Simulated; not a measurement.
ZrB: levels along high-symmetry lines

```yaml
crystal:
  lattice:
    - [0.00000, 2.32500, 2.32500]
    - [2.32500, 0.00000, 2.32500]
    - [2.32500, 2.32500, 0.00000]
  atoms:
    - { symbol: Zr, position: [0.00000, 0.00000, 0.00000] }
    - { symbol: B, position: [0.50000, 0.50000, 0.50000] }
```

Atoms are numbered in the order listed.

The conventional cell has a = 4.650 Å, b = 4.650 Å, c = 4.650 Å, α = 90.00°, β = 90.00°, γ = 90.00°. Zr (atom 1) is surrounded by 6 B at 2.33 Å. B (atom 2) has 6 Zr at 2.33 Å as nearest neighbours.

The geometry is COD entry 9008776, unchecked; take it as a test cell.

Spin polarisation is left out, and whether a magnetic state lies lower isn't shown here.

Computed with DFT, PBEsol, all-electron LAPW, scalar-relativistic.

Numerical set-up: a Γ-centred 14×14×14 k mesh, Fermi–Dirac smearing of 0.05 eV, basis error target 0.25 meV/atom, no spin polarisation.

Points in fractions of the reciprocal vectors of this cell: Γ (0, 0, 0), X (0.5, 0, 0.5), U (0.625, 0.25, 0.625), K (0.375, 0.375, 0.75), L (0.5, 0.5, 0.5), W (0.5, 0.25, 0.75). The path joins them by straight lines in the order Γ–X–U–K–Γ–L–W–X; legs that retrace an earlier one aren't tabulated. Energies are in eV from the Fermi level.

(1) List the levels at W between -20 and 3.5 eV.

(2) List the levels at U between -20 and 3.5 eV.

(3) List the levels at X between -20 and 3.5 eV.

(4) What is the band gap?

Results:

(1) -5.43, -0.96 (×2), -0.95.

(2) -5.60, -1.74, -0.69, 0.31, 3.22.

(3) -6.44, -1.15, -0.26, 2.59 (×2).

(4) none: with an odd electron count and no spin polarisation the bands can't all be full, a metal in this set-up (spin order or a larger cell could open a gap).

Time and hardware: the run behind this (2 atoms in its input) took 19 s on one thread of Intel Xeon Platinum 8488C (Sapphire Rapids), with a peak memory of 0.46 GiB. Launch command: `dft run input.yaml --threads 1 --pin off --max-ram 3072MiB --backend cpu --events-out ev --progress --plain --runs-dir out`. The host was shared, so the time is rough. The program was a development build.
